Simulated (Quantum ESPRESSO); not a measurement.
PdRh: equation of state with LDA

The system is PdRh.

```
Pd Rh
1.0
     1.37921    0.79629    4.49525
    -1.37921    0.79629    4.49525
     0.00000   -1.59258    4.49525
Pd Rh
1 1
Cartesian
  0.0000 0.0000 0.0000
  0.0000 0.0000 6.7429
```

The cell comes from a database or a generator and needn't be the stable form of this composition.

```json
{
 "Program": "Quantum ESPRESSO 7.5",
 "Task": "equation of state",
 "Functional": "LDA",
 "Potentials or basis": "GBRV 1.5 LDA",
 "Cutoff": "612 eV",
 "Density cutoff": "4898 eV",
 "k mesh": "11 × 11 × 11",
 "Occupations": "fermi-dirac, width 0.05 eV",
 "Spin": "no spin polarisation"
}
```

The equilibrium volume is 13.75 Å³/atom (rough: see the caveat) and the bulk modulus at fixed shape and positions is 272 GPa (rough).

Energy against volume, from the lowest point:
```
volume (Å³/atom)  energy (meV/atom)
          13.922               0.00
          14.218              10.72
          14.515              30.17
          14.811              57.23
          15.107              90.90
          15.403             130.32
          15.699             174.72
```

All runs of the series together: 8.3 min on 2 threads of Arm Neoverse V1, on a shared host.

Caveat: the minimum lies near or beyond the end of the volumes run; the cell was scaled at fixed shape and fractional positions, which overstates the stiffness of a crystal with free parameters, most of all of layers and chains.
